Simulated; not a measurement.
Crystal: YbS.

```
Yb S
1.0
     0.00000    2.83850    2.83850
     2.83850    0.00000    2.83850
     2.83850    2.83850    0.00000
Yb S
1 1
Direct
  0.50000 0.50000 0.50000
  0.00000 0.00000 0.00000
```

Base run:

```yaml
Program: an electronic-structure code
Functional: PBEsol
Potentials_or_basis: built-in PAW
Cutoff: "420 eV (not typed: the program's choice for these potentials)"
k_mesh: 8 × 8 × 8
Occupations: fermi-dirac, width 0.05 eV
Spin: collinear spin, ferromagnetic start
Starting_moments: "[1.0, 0.0] μB"
Hubbard_terms: Yb f U = 3 eV
```

Its results: band gap on the k mesh none (metal or under the smearing width); pressure -3.9 GPa; net moment 0.00 μB per cell.

Q: The run is repeated on the same cell with these changes: hubbard terms from Yb f U = 3 eV to Yb f U = 1 eV. What comes out?

A: Band gap on the k mesh none (metal or under the smearing width); pressure -5.5 GPa; net moment 0.00 μB per cell.

Caveats: the magnetic or orbital state may not be the lowest; spin-orbit coupling is left out, which moves the levels of the heavy elements; the PAW data sets come from PBE, with cores solved anew for the run's functional, which leaves a small shift of forces and pressure; the starting moments weren't kept (some runs).

Of two timed runs behind this (inputs of 2 atoms), the shorter took 7 s of wall time and the longer 26 s, on 2 threads of Arm Neoverse V2. Launch command: `dft run input.yaml --threads 2 --pin off --max-ram 5632MiB --backend cpu --events-out ev --progress --plain --runs-dir out`. The hosts were shared, and the program was a development build.
